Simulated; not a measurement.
# Cu3Pd: the effect of functional

Crystal: Cu3Pd.

```
Pd Cu
1.0
     3.69700    0.00000    0.00000
     0.00000    3.69700    0.00000
     0.00000    0.00000    3.65900
Pd Cu
1 3
Direct
  0.00000 0.00000 0.00000
  0.50000 0.50000 0.00000
  0.50000 0.00000 0.50000
  0.00000 0.50000 0.50000
```

Alike in all runs:

```yaml
Program: an electronic-structure code
Task: band structure
Potentials_or_basis: built-in PAW
k_mesh: 4 × 4 × 4
Occupations: fermi-dirac, width 0.05 eV
Spin: no spin polarisation
```

```csv
functional,cutoff,pressure (GPa)
LDA,420 eV (not typed: the program's choice for these potentials),-10.8
PBEsol,420 eV (not typed: the program's choice for these potentials),-4.8
r2SCAN,500 eV (not typed: the program's choice for these potentials),?
```

Task: What does the run with functional r2SCAN give?

Result: Pressure -2.2 GPa.

Caveats: all runs use coarse meshes; the PAW data sets come from PBE, with cores solved anew for the run's functional, which leaves a small shift of forces and pressure.

Timing: 3 timed runs behind this (inputs of 4 atoms) took 3.6 to 7.6 s of wall time each, on 2 threads of Intel Xeon 6975P-C (Granite Rapids). The hosts were shared, and the program was a development build.
